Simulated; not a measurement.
## SrBr2: pressure and energy above lowest point against volume scale

All results are calculated. Free energy against uniform scaling of the volume at fixed shape and fractions; periodic cell, basis, potentials, k mesh and filling as listed.

The cell before it is scaled or strained (space group P4_2/mnm, No. 136):
```
CELL_PARAMETERS angstrom
7.10820 0.00000 0.00000
0.00000 7.10820 0.00000
0.00000 0.00000 4.67560
ATOMIC_POSITIONS crystal
Sr 0.00000 0.00000 0.00000
Sr 0.50000 0.50000 0.50000
Br 0.30385 0.30385 0.00000
Br 0.69615 0.69615 0.00000
Br 0.19615 0.80385 0.50000
Br 0.80385 0.19615 0.50000
```

Settings of every row: functional PBEsol; dispersion none; potentials PAW; wave cutoff 476.2 eV; density cutoff 1904.8 eV; k mesh 4x4x4; k shift 0x0x0; occupations fixed; smearing width 0 eV; spin none.

Limits: the cell comes from a prototype or a list of computed structures and needn't be the stable phase.

```
row  volume scale  V (Å³/atom)  pressure (GPa)  energy above lowest point (meV/atom)
  1          0.92       36.224            1.39                                   7.3
  2        0.9467       37.275            0.54                                   1.1
  3        0.9733       38.322           -0.19                                     0
  4             1       39.374               ?                                     ?
  5        1.0267       40.425           -1.35                                  10.5
  6        1.0533       41.472           -1.81                                  20.9
  7          1.08       42.524            -2.2                                  34.1
```

Question: what pressure and energy above lowest point should row 4 give?

Worked fit of pressure. Take u = (V_r/V)^(2/3) − 1 with V_r = 39.373 Å³ an atom, which is twice the finite (Eulerian) strain; such expansions in the strain, on which the Birch-Murnaghan equation of state is built, carry the rest volume and the bulk modulus. The shown rows have u = 0.05715, 0.03718, 0.0182, -0.01743, -0.03403, -0.05003. Least squares give pressure = −0.815 + 32.54 × u + 101 × u² + 83 × u³ GPa; a parabola predicts inner rows, each left out in turn, worse (root mean square 0.0055 against 0.0032 GPa). All shown rows lie on it to the printed digit. The pressure vanishes at u = 0.0233, or V = 38.03 Å³ an atom, and there the bulk modulus at fixed shape and fractions is B = −V dP/dV = (2/3)(1 + u) dP/du = 25.5 GPa. Letting shape and atoms relax would as a rule lower it, by much in layered, chain or molecular crystals. The withheld row has u = -2e-05, so the fit gives −0.815 + 32.54 × (-2e-05) + 101 × (-2e-05)² + 83 × (-2e-05)³ = -0.82 GPa.

The calculation gave -0.82 GPa. The fit meets it to the printed digit.

Worked fit of energy above lowest point. Take u = (V_r/V)^(2/3) − 1 with V_r = 39.373 Å³ an atom, which is twice the finite (Eulerian) strain; such expansions in the strain, on which the Birch-Murnaghan equation of state is built, carry the rest volume and the bulk modulus. The shown rows have u = 0.05715, 0.03718, 0.0182, -0.01743, -0.03403, -0.05003. Least squares give energy above lowest point = 3.35 − 300.1 × u + 6369 × u² + 1616 × u³ meV/atom; a parabola predicts inner rows, each left out in turn, worse (root mean square 0.089 against 0.032 meV/atom). All shown rows lie on it to the printed digit. Its lowest point lies at u = 0.0234, or V = 38.03 Å³ an atom, and the curvature there gives the bulk modulus at fixed shape and fractions, B = (4/9)(1 + u)² E″(u)/V = 25.4 GPa. Letting shape and atoms relax would as a rule lower it, by much in layered, chain or molecular crystals. The withheld row has u = -2e-05, so the fit gives 3.35 − 300.1 × (-2e-05) + 6369 × (-2e-05)² + 1616 × (-2e-05)³ = 3.4 meV/atom.

The calculation gave 3.4 meV/atom. The fit meets it to the printed digit.

Cost: 7 timed runs behind this (inputs of 6 atoms) took 7 to 9.2 s of wall time each (median 8.7 s), on one thread of Arm Neoverse V1. The hosts were shared, so the times are rough. The program was a development build.
